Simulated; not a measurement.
**CdS (Greenockite) (100): surface energy and levels**

Aim: for CdS (Greenockite), find the bulk's equilibrium cell, then cut the (100) surface, relax it and get its surface energy and levels.

Program: an electronic-structure code. Level of theory: DFT LDA, scalar-relativistic, plane waves, PAW. These are calculated values, not measurements.

**Measured values to compare with.**

From a printed reference work, data compilation, for a bulk crystal of CdS at 300 K: lattice constant a 4.1354 ± 0.0008 Å; lattice constant c 6.712 ± 0.0007 Å.

The results are compared with them further down.

## 1. Starting point

It takes space group P6_3mc (No. 186, hexagonal). Conventional cell: a = 4.150 Å, b = 4.150 Å, c = 6.737 Å, α = 90.00°, β = 90.00°, γ = 120.00°. Around Cd (site symmetry 3m) lie 4 S at 2.53 to 2.54 Å. Around S (site symmetry 3m) lie 4 Cd at 2.53 to 2.54 Å.

Coordinates:

```
Cd S
1.0
     4.15000    0.00000    0.00000
    -2.07500    3.59401    0.00000
     0.00000    0.00000    6.73700
Cd S
2 2
Direct
  0.33333 0.66667 0.00000
  0.66667 0.33333 0.50000
  0.33333 0.66667 0.37500
  0.66667 0.33333 0.87500
```

Source of the structure: the Crystallography Open Database.

## 2. A first look at the start

input.yaml

```yaml
crystal:
  lattice:
    - [4.15, 0.0, 0.0]
    - [-2.075, 3.5940054257, 0.0]
    - [0.0, 0.0, 6.737]
  atoms:
    - { symbol: Cd, position: [0.3333333333, 0.6666666667, 0.0] }
    - { symbol: Cd, position: [0.6666666667, 0.3333333333, 0.5] }
    - { symbol: S, position: [0.3333333333, 0.6666666667, 0.375] }
    - { symbol: S, position: [0.6666666667, 0.3333333333, 0.875] }
basis:
  ecutwfc: 420
kpoints:
  mp_grid: { grid: [6, 6, 4] }
hamiltonian:
  xc: lda
scf:
  occupations: { method: gaussian, width: 0.1 }
output:
  forces: true
  stress: true
  eigenvalues: true
```

Command:

```bash
> dft run input.yaml --threads 2 --pin off --max-ram 5120MiB --backend cpu --events-out ev --progress --plain --runs-dir out
```

Standard output, shortened:

```text
Warning: RAYON_NUM_THREADS=2 ignored (pool sized by the plan → 2); use --threads N
[...]
Pseudopotentials: kind: paw
Pseudopotential: Cd, paw, valence charge 20, recommended cutoff 420 eV (normal), Cd.paw
Pseudopotential: S, paw, valence charge 6, recommended cutoff 420 eV (normal), S.paw
Functional definition: SPW92
[...]
Crystal: 4 atoms, lattice volume = 100.483 Å³
Basis set: ecut = 420 eV, 1973 PW (Γ)
Bands: 32, of which v1, the nominal top of the filled ones, is band 26 counted from 1 (25 counted from 0)
Symmetry: 12 space group operations
Space group: P63mc (ITA 186), of the structure as read, at distance tolerance 4.6e-5 Å
k-points: 21 of 144 (time reversal used)
[...]
SCF iter   1: F=—  HF=-17977.260255 eV  |F-HF|=—  |Δ(HF+E_count)|=         —  Δρ=8.28e-3  dr2=6.83e-2  ethr=1.77e-3  ⟨swp⟩=5.6  Hψ=2589  notcnv=0
[...]
SCF iter   7: F=-17977.238186 eV  HF=-17977.238186 eV  |F-HF|=4.34e-9  |Δ(HF+E_count)|=   1.93e-7  Δρ=3.24e-6  dr2=1.20e-8  ethr=1.92e-10  ⟨swp⟩=7.1  Hψ=2687  notcnv=0
[...]
SCF converged after 7 iterations
Free energy (F): -17977.238186 eV
[...]
E sigma→0 (E₀):  -17977.238186 eV
Fermi energy:    6.910056 eV
[...]
--- Forces (eV/Å), atoms counted from 1 ---
  atom   1  Cd     0.00000000     0.00000000    -0.06058477
  atom   2  Cd    -0.00000000    -0.00000000    -0.06058477
  atom   3  S      0.00000000     0.00000000     0.06059081
  atom   4  S      0.00000000    -0.00000000     0.06059081
[...]
--- Stress (GPa, compression-positive) ---
       -3.303936       0.000000      -0.000000
        0.000000      -3.303936       0.000000
       -0.000000      -0.000000      -2.742084
  P = ⅓ Tr σ = -3.1167 GPa (-31.167 kbar)
--- Band table (eV; the first three rows and the last of 21) ---
[...]
```

Wall time 3 s (2 threads of Arm Neoverse V1, shared host); peak memory 0.33 GiB.

From the probe: pressure -3.1 GPa, largest force 0.06 eV/Å, gap on this mesh 0.91 eV. By this gap the next run takes a mesh of 9×9×4 and a smearing of 0.02 eV.

## 3. Relaxing cell and atoms

input.yaml, as its differences from that of step 2:

```diff
@@ -13,3 +13,3 @@
 kpoints:
-  mp_grid: { grid: [6, 6, 4] }
+  mp_grid: { grid: [9, 9, 4] }
 hamiltonian:
@@ -17,3 +17,3 @@
 scf:
-  occupations: { method: gaussian, width: 0.1 }
+  occupations: { method: gaussian, width: 0.02 }
 output:
@@ -22 +22,6 @@
   eigenvalues: true
+relax:
+  adjacent_minimum: "off"
+  f_tol: 0.005
+  max_steps: 80
+  cell: { stress_tol: 0.05 }
```

Command:

```bash
> dft run input.yaml --threads 2 --pin off --max-ram 5120MiB --backend cpu --events-out ev --progress --plain --runs-dir out
```

Standard output:

```text
Warning: RAYON_NUM_THREADS=2 ignored (pool sized by the plan → 2); use --threads N
Engine: dft, aarch64-unknown-linux-gnu
[... 4 set-up lines as earlier in the session ...]
  exchange = slater_x
  correlation = pw_c
Crystal: 4 atoms, lattice volume = 100.483 Å³
Basis set: ecut = 420 eV, 1973 PW (Γ)
Bands: 32, of which v1, the nominal top of the filled ones, is band 26 counted from 1 (25 counted from 0)
[... 2 set-up lines as earlier in the session ...]
k-points: 36 of 324 (time reversal used)
Non-local potential: Cd, projectors of the file, l = 0: 3, l = 1: 2, l = 2: 2, l = 3: 1
Non-local potential: S, projectors of the file, l = 0: 2, l = 1: 2, l = 2: 2
PAW form: soft (Blöchl's): semilocal exchange-correlation on the pseudo side does not see the compensation charge
PAW frozen core: Cd, regenerated for the run's functional, and the local potential with it (the file was generated under x = pbe(κ = 0.804, μ = 0.2195149727645171), c = pbe(β = 0.06672455060314922))
PAW frozen core: S, regenerated for the run's functional, and the local potential with it (the file was generated under x = pbe(κ = 0.804, μ = 0.2195149727645171), c = pbe(β = 0.06672455060314922))
PAW one-centre angular grid: Cd, 590 points (default); XC on 64 Gauss nodes
PAW one-centre angular grid: S, 110 points (default); XC on 64 Gauss nodes
Initial density: superposition of atomic densities (neutral atoms: chi_scale 0, normalization atom), corrected by the library's trained network
Initial wavefunctions: pseudopotential atomic-orbital guess
Functional: x = slater, c = lda
SCF iter   1: F=—  HF=-17977.263493 eV  |F-HF|=—  |Δ(HF+E_count)|=         —  Δρ=8.33e-3  dr2=6.96e-2  ethr=1.77e-3  ⟨swp⟩=6.2  Hψ=4743  notcnv=0
preconditioner: auto → Resta (q_TF=auto, 2.445 Å⁻¹)  ε∞=4.8  [insulator: Δε(μ)=0.812 eV  Ē_g=11.384 eV  σ=0.020 eV  W_gap=1.00  n_scr=22 (ndim 8)  ℏωp=22.2 eV  f_vac=0.131  D(μ)=0.00/eV (n_scr^D=0)  ε∞_Penn≈4.8]
SCF iter   2: F=—  HF=-17977.244914 eV  |F-HF|=—  |Δ(HF+E_count)|=   1.86e-2  Δρ=3.43e-3  dr2=1.28e-2  ethr=1.34e-4  ⟨swp⟩=3.0  Hψ=2230  notcnv=0  defer=62
SCF iter   3: F=—  HF=-17977.241156 eV  |F-HF|=—  |Δ(HF+E_count)|=   3.76e-3  Δρ=9.52e-4  dr2=8.18e-4  ethr=2.46e-5  ⟨swp⟩=2.0  Hψ=1450  notcnv=0  defer=62
SCF iter   4: F=—  HF=-17977.241017 eV  |F-HF|=—  |Δ(HF+E_count)|=   1.40e-4  Δρ=2.72e-4  dr2=9.72e-5  ethr=1.57e-6  ⟨swp⟩=2.4  Hψ=1755  notcnv=0  defer=62
SCF iter   5: F=—  HF=-17977.241037 eV  |F-HF|=—  |Δ(HF+E_count)|=   2.01e-5  Δρ=7.72e-5  dr2=7.73e-6  ethr=1.87e-7  ⟨swp⟩=2.8  Hψ=1877  notcnv=0  defer=62
SCF iter   6: F=—  HF=-17977.241041 eV  |F-HF|=—  |Δ(HF+E_count)|=   4.34e-6  Δρ=1.30e-5  dr2=2.83e-7  ethr=1.49e-8  ⟨swp⟩=2.0  Hψ=1220  notcnv=0  defer=62
SCF iter   7: F=-17977.241041 eV  HF=-17977.241041 eV  |F-HF|=4.47e-9  |Δ(HF+E_count)|=   1.96e-7  Δρ=3.24e-6  dr2=1.20e-8  ethr=1.92e-10  ⟨swp⟩=8.0  Hψ=4825  notcnv=0
SCF 1 converged in 7 iterations: F = -17977.241041 eV  dr2 = 1.20e-8
relax step   1: F+E_penalty+E_count = -17977.24104117 eV  Δ(F+E_penalty+E_count) = +0.000e0 eV  max|allowed force component| = 6.169e-2 eV/Å  Δτ_max = 0.0000 Å  P = -3.120 GPa  Ω = 100.483 Å³  (7 SCF iters, dr2 threshold 1.00e-7 eV, accepted)
Crystal: 4 atoms, lattice volume = 95.061 Å³
Basis set: ecut = 420 eV, 1811 PW (Γ)
Initial density: handed on by an earlier stage of this run
Initial wavefunctions: those handed on with the density
iter 1 solved again at ethr=8.39e-6 eV; its pass at ethr=3.10e-3 eV (dr2=4.36e-3 eV) is discarded
SCF iter   1: F=—  HF=-17977.295840 eV  |F-HF|=—  |Δ(HF+E_count)|=         —  Δρ=1.90e-3  dr2=4.71e-3  ethr=8.39e-6  ⟨swp⟩=1.2  Hψ=5644  notcnv=0
preconditioner: auto → Resta (q_TF=auto, 2.467 Å⁻¹)  ε∞=4.8  [insulator: Δε(μ)=1.055 eV  Ē_g=11.687 eV  σ=0.020 eV  W_gap=1.00  n_scr=22 (ndim 8)  ℏωp=22.9 eV  f_vac=0.093  D(μ)=0.00/eV (n_scr^D=0)  ε∞_Penn≈4.8]
SCF iter   2: F=—  HF=-17977.294557 eV  |F-HF|=—  |Δ(HF+E_count)|=   1.28e-3  Δρ=7.96e-4  dr2=9.26e-4  ethr=8.39e-6  ⟨swp⟩=2.0  Hψ=1348  notcnv=0
SCF iter   3: F=—  HF=-17977.294323 eV  |F-HF|=—  |Δ(HF+E_count)|=   2.34e-4  Δρ=2.56e-4  dr2=1.05e-4  ethr=1.78e-6  ⟨swp⟩=2.0  Hψ=1373  notcnv=0
SCF iter   4: F=—  HF=-17977.294319 eV  |F-HF|=—  |Δ(HF+E_count)|=   4.24e-6  Δρ=7.66e-5  dr2=7.27e-6  ethr=2.03e-7  ⟨swp⟩=2.1  Hψ=1803  notcnv=0
SCF iter   5: F=—  HF=-17977.294320 eV  |F-HF|=—  |Δ(HF+E_count)|=   1.06e-6  Δρ=3.21e-5  dr2=7.40e-7  ethr=1.40e-8  ⟨swp⟩=2.2  Hψ=1874  notcnv=0
SCF iter   6: F=-17977.294320 eV  HF=-17977.294320 eV  |F-HF|=2.92e-8  |Δ(HF+E_count)|=   2.08e-7  Δρ=5.32e-6  dr2=3.23e-8  ethr=7.69e-10  ⟨swp⟩=5.0  Hψ=4226  notcnv=0
SCF 2 converged in 6 iterations: F = -17977.294320 eV  dr2 = 3.23e-8
relax step   2: F+E_penalty+E_count = -17977.29431988 eV  Δ(F+E_penalty+E_count) = -5.328e-2 eV  max|allowed force component| = 1.553e-2 eV/Å  Δτ_max = 0.0027 Å  P = +0.240 GPa  Ω = 95.061 Å³  energy of the carried Pulay correction = +5.585e-4 eV  (6 SCF iters, dr2 threshold 4.00e-7 eV, accepted)
Crystal: 4 atoms, lattice volume = 95.420 Å³
iter 1 solved again at ethr=8.01e-8 eV; its pass at ethr=3.10e-3 eV (dr2=4.16e-5 eV) is discarded
SCF iter   1: F=—  HF=-17977.294584 eV  |F-HF|=—  |Δ(HF+E_count)|=         —  Δρ=1.47e-4  dr2=2.81e-5  ethr=8.01e-8  ⟨swp⟩=2.0  Hψ=5369  notcnv=0
preconditioner: auto → Resta (q_TF=auto, 2.466 Å⁻¹)  ε∞=4.8  [insulator: Δε(μ)=1.024 eV  Ē_g=11.673 eV  σ=0.020 eV  W_gap=1.00  n_scr=22 (ndim 8)  ℏωp=22.8 eV  f_vac=0.100  D(μ)=0.00/eV (n_scr^D=0)  ε∞_Penn≈4.8]
SCF iter   2: F=—  HF=-17977.294576 eV  |F-HF|=—  |Δ(HF+E_count)|=   7.76e-6  Δρ=5.63e-5  dr2=4.74e-6  ethr=5.40e-8  ⟨swp⟩=2.1  Hψ=1413  notcnv=0
SCF iter   3: F=—  HF=-17977.294575 eV  |F-HF|=—  |Δ(HF+E_count)|=   1.28e-6  Δρ=2.36e-5  dr2=6.61e-7  ethr=9.11e-9  ⟨swp⟩=2.0  Hψ=1361  notcnv=0
SCF iter   4: F=-17977.294575 eV  HF=-17977.294575 eV  |F-HF|=2.58e-8  |Δ(HF+E_count)|=   7.37e-8  Δρ=8.02e-6  dr2=9.37e-8  ethr=5.90e-10  ⟨swp⟩=4.5  Hψ=3952  notcnv=0
SCF 3 converged in 4 iterations: F = -17977.294575 eV  dr2 = 9.37e-8
relax step   3: F+E_penalty+E_count = -17977.29457468 eV  Δ(F+E_penalty+E_count) = -2.548e-4 eV  max|allowed force component| = 5.810e-3 eV/Å  Δτ_max = 0.0003 Å  P = -0.018 GPa  Ω = 95.420 Å³  energy of the carried Pulay correction = +5.205e-4 eV  (4 SCF iters, dr2 threshold 3.07e-7 eV, accepted)
Crystal: 4 atoms, lattice volume = 95.395 Å³
iter 1 solved again at ethr=1.57e-9 eV; its pass at ethr=3.10e-3 eV (dr2=8.18e-7 eV) is discarded
SCF iter   1: F=—  HF=-17977.294586 eV  |F-HF|=—  |Δ(HF+E_count)|=         —  Δρ=4.32e-5  dr2=9.83e-7  ethr=1.57e-9  ⟨swp⟩=2.8  Hψ=5371  notcnv=0
preconditioner: auto → Resta (q_TF=auto, 2.466 Å⁻¹)  ε∞=4.8  [insulator: Δε(μ)=1.027 eV  Ē_g=11.674 eV  σ=0.020 eV  W_gap=1.00  n_scr=22 (ndim 8)  ℏωp=22.8 eV  f_vac=0.100  D(μ)=0.00/eV (n_scr^D=0)  ε∞_Penn≈4.8]
SCF iter   2: F=—  HF=-17977.294585 eV  |F-HF|=—  |Δ(HF+E_count)|=   2.34e-7  Δρ=2.18e-5  dr2=2.33e-7  ethr=1.57e-9  ⟨swp⟩=2.4  Hψ=1755  notcnv=0
SCF iter   3: F=—  HF=-17977.294585 eV  |F-HF|=—  |Δ(HF+E_count)|=   4.73e-8  Δρ=4.56e-6  dr2=1.79e-8  ethr=4.48e-10  ⟨swp⟩=2.4  Hψ=1712  notcnv=0
SCF iter   4: F=—  HF=-17977.294585 eV  |F-HF|=—  |Δ(HF+E_count)|=   1.71e-9  Δρ=1.46e-6  dr2=2.36e-9  ethr=3.44e-11  ⟨swp⟩=2.6  Hψ=2171  notcnv=0
SCF iter   5: F=-17977.294585 eV  HF=-17977.294585 eV  |F-HF|=5.46e-11  |Δ(HF+E_count)|=    0.00e0  Δρ=3.85e-7  dr2=1.45e-10  ethr=4.06e-12  ⟨swp⟩=4.0  Hψ=3402  notcnv=0
SCF 4 converged in 5 iterations: F = -17977.294585 eV  dr2 = 1.45e-10
relax step   4: F+E_penalty+E_count = -17977.29458527 eV  Δ(F+E_penalty+E_count) = -1.059e-5 eV  max|allowed force component| = 1.358e-4 eV/Å  Δτ_max = 0.0006 Å  P = +0.000 GPa  Ω = 95.395 Å³  energy of the carried Pulay correction = +5.232e-4 eV  (5 SCF iters, dr2 threshold 2.11e-9 eV, accepted)
Initial wavefunctions: pseudopotential atomic-orbital guess (no wavefunctions were taken with the density)
iter 1 solved again at ethr=1.35e-7 eV; its pass at ethr=3.10e-3 eV (dr2=7.02e-5 eV) is discarded
SCF iter   1: F=—  HF=-17977.294010 eV  |F-HF|=—  |Δ(HF+E_count)|=         —  Δρ=7.01e-5  dr2=7.64e-7  ethr=1.35e-7  ⟨swp⟩=3.0  Hψ=7822  notcnv=0
SCF iter   2: F=—  HF=-17977.294025 eV  |F-HF|=—  |Δ(HF+E_count)|=   1.44e-5  Δρ=3.24e-5  dr2=1.99e-7  ethr=1.47e-9  ⟨swp⟩=2.0  Hψ=1914  notcnv=0
SCF iter   3: F=—  HF=-17977.294025 eV  |F-HF|=—  |Δ(HF+E_count)|=   1.29e-8  Δρ=8.74e-6  dr2=1.28e-8  ethr=3.83e-10  ⟨swp⟩=1.8  Hψ=1834  notcnv=0
SCF iter   4: F=—  HF=-17977.294025 eV  |F-HF|=—  |Δ(HF+E_count)|=   2.21e-9  Δρ=5.95e-7  dr2=1.37e-10  ethr=2.46e-11  ⟨swp⟩=2.4  Hψ=2122  notcnv=0
SCF iter   5: F=-17977.294025 eV  HF=-17977.294025 eV  |F-HF|=7.28e-12  |Δ(HF+E_count)|=  1.27e-10  Δρ=8.85e-8  dr2=8.95e-12  ethr=1.00e-12  ⟨swp⟩=4.0  Hψ=3434  notcnv=0
SCF 5 converged in 5 iterations: F = -17977.294025 eV  dr2 = 8.95e-12
relax step   5: F+E_penalty+E_count = -17977.29402483 eV  Δ(F+E_penalty+E_count) = +5.604e-4 eV  max|allowed force component| = 1.344e-4 eV/Å  Δτ_max = 0.0000 Å  P = +0.002 GPa  Ω = 95.395 Å³  stress off target by 2.40e-3 GPa  SCF on the basis re-selected at this cell (its energy is not comparable with the rows above)  (5 SCF iters)
basis re-selected at this cell: Δ(F+E_penalty+E_count) = +5.604e-4 eV, ΔP = +0.002 GPa vs the last step (what re-selecting the basis moved, of the pressure what is left beyond the Pulay correction that the steps carried, after the strain that the cell walked since its last selection, with what the two solves' SCF thresholds leave and, on support functions, any second-order correction that the steps lacked; it is no measure of the basis error at this ecutwfc). The dense FFT grid was sized anew with the basis: this SCF ran on 30×30×45 points, the steps before it on 30×30×48, so part of this shift can come from that change (see relax.cell in the input reference). This SCF's stress stands 2.40e-3 GPa from its target on what of the cell is left free (relax.cell.stress_tol is 5.00e-2 GPa) and its largest allowed force component is 1.34e-4 eV/Å (relax.f_tol is 5.00e-3 eV/Å): within both
SCF converged after 5 iterations
Free energy (F): -17977.294025 eV
Harris-Foulkes:  -17977.294025 eV  (|F-HF|=7.28e-12)
Internal energy: -17977.294025 eV  (E = F + TS)
E sigma→0 (E₀):  -17977.294025 eV
Fermi energy:    7.714860 eV
--- Per-component energies (eV) ---
  E_band       = -1003.625230
  E_kinetic    = 1225.790747
  E_local      = -7927.727577  (includes V_loc(G=0)·N_el)
  E_nonlocal   = 140.823314
  E_hartree    = 3634.898638
  E_xc         = -543.908888
  E_vxc        = -618.741342  (∫ρ·V_xc dr)
  E_paw        = -9032.459538  (= ΣΔE_a)
  E_vpaw       = -1093.567708  (= ΣTr[D̂ρ^β])
  E_aug_tail   = 0.000026  (compensation charges beyond the density's cutoff)
  E_ewald      = -5476.550279
  E_core_change = 1.839533  (= ΣΔE_core)
  E_smearing   = -0.000000  (= −TS)
  E_closure    = 0.000000  (closes the sum)
  Σ components = -17977.294025   (vs F -17977.294025, Δ=0.00e0)
--- Forces (eV/Å), atoms counted from 1 ---
  atom   1  Cd    -0.00000000     0.00000000    -0.00013433
  atom   2  Cd     0.00000000    -0.00000000    -0.00013433
  atom   3  S      0.00000000     0.00000000     0.00013450
  atom   4  S      0.00000000    -0.00000000     0.00013450
  max |Σ_I F_I| component: 3.54e-7 eV/Å
--- Stress (GPa, compression-positive) ---
        0.002402       0.000000      -0.000000
       -0.000000       0.002402       0.000000
       -0.000000       0.000000       0.001396
  P = ⅓ Tr σ = 0.0021 GPa (0.021 kbar)
--- Band table (eV; the first three rows and the last of 36) ---
  k-point 0: bands = ["-94.0066", "-94.0066", "-55.1581", "-55.1581", "-55.1580", "-55.1579", "-55.1579", "-55.1571", "-5.4254", "-4.9333", "-0.6981", "-0.6876", "-0.6876", "-0.5935", "-0.5935", "-0.2176", "-0.2176", "-0.1117", "-0.1117", "0.2620", "2.4484", "6.3679", "6.3679", "7.1398", "7.2015", "7.2015", "8.2280", "9.8105", "13.4705", "13.4705", "13.7446", "14.6248"]
  k-point 1: bands = ["-94.0066", "-94.0066", "-55.1581", "-55.1581", "-55.1580", "-55.1580", "-55.1578", "-55.1573", "-5.3520", "-5.0027", "-0.6778", "-0.6778", "-0.6540", "-0.6114", "-0.6114", "-0.1986", "-0.1986", "-0.1237", "-0.1237", "-0.0682", "3.1497", "6.0583", "6.4821", "6.4821", "7.0707", "7.0707", "9.1740", "9.8893", "13.2588", "13.5444", "13.5444", "14.1424"]
  k-point 2: bands = ["-94.0066", "-94.0066", "-55.1580", "-55.1580", "-55.1580", "-55.1580", "-55.1576", "-55.1576", "-5.1754", "-5.1754", "-0.6485", "-0.6485", "-0.6485", "-0.6485", "-0.4680", "-0.4680", "-0.1577", "-0.1577", "-0.1577", "-0.1577", "4.5471", "4.5471", "6.7681", "6.7681", "6.7681", "6.7681", "9.9069", "9.9069", "13.1845", "13.1845", "13.8370", "13.8370"]
  k-point 35: bands = ["-94.0066", "-94.0066", "-55.1585", "-55.1585", "-55.1584", "-55.1584", "-55.1574", "-55.1574", "-4.8170", "-4.8170", "-0.4861", "-0.4861", "-0.4666", "-0.4666", "-0.2146", "-0.2146", "-0.2023", "-0.2023", "0.4484", "0.4484", "2.8593", "2.8593", "4.5148", "4.5148", "5.9556", "5.9556", "11.4549", "11.4549", "13.0617", "13.0617", "13.5988", "13.5988"]
--- Relaxed structure (4 steps of the walk, 4 accepted, 1 SCFs on fresh bases) ---
  F+E_penalty+E_count = -17977.29402483 eV   max|allowed force component| = 1.344e-4 eV/Å   (the final SCF, on the basis selected at the relaxed cell)
  cell:  # Å, volume = 95.3953 Å³
    - [4.0735340927078285, -2.2922546450598232e-34, -2.0221997227346476e-17]
    - [-2.0367670463539143, 3.527784007466974, 1.0110998613673237e-17]
    - [-3.282785429415322e-17, -2.9071761189344267e-36, 6.638253417433428]
  atoms:
    - { symbol: Cd, position: [0.3333333333333333, 0.6666666666666666, -0.0005357052227365579] }
    - { symbol: Cd, position: [0.6666666666666666, 0.3333333333333333, 0.49946429477726345] }
    - { symbol: S, position: [0.3333333333333333, 0.6666666666666666, 0.37553570522273655] }
    - { symbol: S, position: [0.6666666666666666, 0.3333333333333333, 0.8755357052227365] }
```

Wall time 26 s (2 threads of Arm Neoverse V1, shared host); peak memory 0.38 GiB.

Relaxation path:

```
step  E - E(step 1) (eV/cell)  largest force component (eV/Å)  pressure (GPa)  volume (Å³)
   1                   0.0000                          0.0617           -3.12       100.48
   2                  -0.0533                          0.0155            0.24        95.06
   3                  -0.0535                          0.0058           -0.02        95.42
   4                  -0.0535                          0.0001            0.00        95.40
   5                  -0.0530                          0.0001            0.00        95.40
```

Step 1 is the start. Step 5 repeats the geometry before it on a plane-wave basis chosen anew for that cell, so its energy need not be comparable with the rows above.

|  | before | after | change |
| --- | --- | --- | --- |
| a (Å) | 4.150 | 4.074 | -1.8 % |
| b (Å) | 4.150 | 4.074 | -1.8 % |
| c (Å) | 6.737 | 6.638 | -1.5 % |
| volume (Å³/atom) | 25.12 | 23.85 | -5.1 % |
| shortest distance (Å) | 2.526 | 2.492 | -1.4 % |
| space group (0.01 Å) | P6_3mc | P6_3mc | same |

Forces and stress were held to the start's 12 operations: a distortion of lower symmetry was not tested.

## 4. Band edges and mean potential of the bulk

input.yaml

```yaml
crystal:
  lattice:
    - [4.0735340927, 0.0, 0.0]
    - [-2.0367670464, 3.5277840075, 0.0]
    - [0.0, 0.0, 6.6382534174]
  atoms:
    - { symbol: Cd, position: [0.3333333333, 0.6666666667, -0.0005357052] }
    - { symbol: Cd, position: [0.6666666667, 0.3333333333, 0.4994642948] }
    - { symbol: S, position: [0.3333333333, 0.6666666667, 0.3755357052] }
    - { symbol: S, position: [0.6666666667, 0.3333333333, 0.8755357052] }
basis:
  ecutwfc: 420
kpoints:
  mp_grid: { grid: [9, 9, 4] }
  band_path: { path: [VBM, CBM], npoints: 2 }
hamiltonian:
  xc: lda
scf:
  occupations: { method: gaussian, width: 0.02 }
output:
  forces: true
  stress: true
  eigenvalues: true
```

Command:

```bash
> dft run input.yaml --threads 2 --pin off --max-ram 5120MiB --backend cpu --events-out ev --progress --plain --runs-dir out
```

Standard output, shortened:

```text
Warning: RAYON_NUM_THREADS=2 ignored (pool sized by the plan → 2); use --threads N
[...]
[... 4 set-up lines as earlier in the session ...]
[...]
Crystal: 4 atoms, lattice volume = 95.395 Å³
Basis set: ecut = 420 eV, 1811 PW (Γ)
Bands: 32, of which v1, the nominal top of the filled ones, is band 26 counted from 1 (25 counted from 0)
[... 2 set-up lines as earlier in the session ...]
k-points: 36 of 324 (time reversal used)
[...]
SCF iter   1: F=—  HF=-17977.314391 eV  |F-HF|=—  |Δ(HF+E_count)|=         —  Δρ=8.37e-3  dr2=6.30e-2  ethr=1.77e-3  ⟨swp⟩=6.2  Hψ=4749  notcnv=0
[...]
SCF iter   7: F=-17977.294025 eV  HF=-17977.294025 eV  |F-HF|=3.03e-9  |Δ(HF+E_count)|=   1.43e-7  Δρ=2.93e-6  dr2=8.75e-9  ethr=1.92e-10  ⟨swp⟩=8.1  Hψ=4784  notcnv=0
[...]
NSCF: frozen V_eff on 28 k-points
NSCF: frozen V_eff on 28 k-points
NSCF: frozen V_eff on 9 k-points
NSCF: frozen V_eff on 3 k-points
NSCF: frozen V_eff on 3 k-points
NSCF: frozen V_eff on 3 k-points
NSCF: frozen V_eff on 3 k-points
NSCF: frozen V_eff on 3 k-points
NSCF: frozen V_eff on 3 k-points
SCF converged after 7 iterations
Free energy (F): -17977.294025 eV
[...]
E sigma→0 (E₀):  -17977.294025 eV
Fermi energy:    7.714875 eV
[...]
--- Forces (eV/Å), atoms counted from 1 ---
  atom   1  Cd    -0.00000000    -0.00000000    -0.00012912
  atom   2  Cd     0.00000000     0.00000000    -0.00012912
  atom   3  S     -0.00000000    -0.00000000     0.00013229
  atom   4  S      0.00000000     0.00000000     0.00013229
[...]
--- Stress (GPa, compression-positive) ---
        0.002417      -0.000000       0.000000
       -0.000000       0.002417       0.000000
        0.000000      -0.000000       0.001424
  P = ⅓ Tr σ = 0.0021 GPa (0.021 kbar)
--- Band table (eV; the first three rows and the last of 36) ---
[...]
```

Run time: 11 s. Hardware: 2 threads of Arm Neoverse V1, shared host; peak memory 0.36 GiB.

It gives the reference energy and the valence top over the mean potential, needed to line up the bands later. Its energy with the smearing taken to zero: -4494.3235 eV/atom.

## 5. Cutting the (100) slab

Planes are indexed in the bulk's conventional cell (P6_3mc (No. 186)), a = 4.074 Å, b = 4.074 Å, c = 6.638 Å, α = 90.00°, β = 90.00°, γ = 120.00°.

The slab is a (100) slab, 11.8 Å thick as cut, with 15 Å of vacuum; its outer planes are CdS (top) and CdS (bottom).

The slab as cut. Layers, bottom to top:

| plane | atoms per cell | height over the lowest (Å) |
| --- | --- | --- |
| 1 | CdS | 0.00 |
| 2 | CdS | 1.18 |
| 3 | CdS | 3.53 |
| 4 | CdS | 4.70 |
| 5 | CdS | 7.06 |
| 6 | CdS | 8.23 |
| 7 | CdS | 10.58 |
| 8 | CdS | 11.76 |

(Part 1 of 2 ends here.)
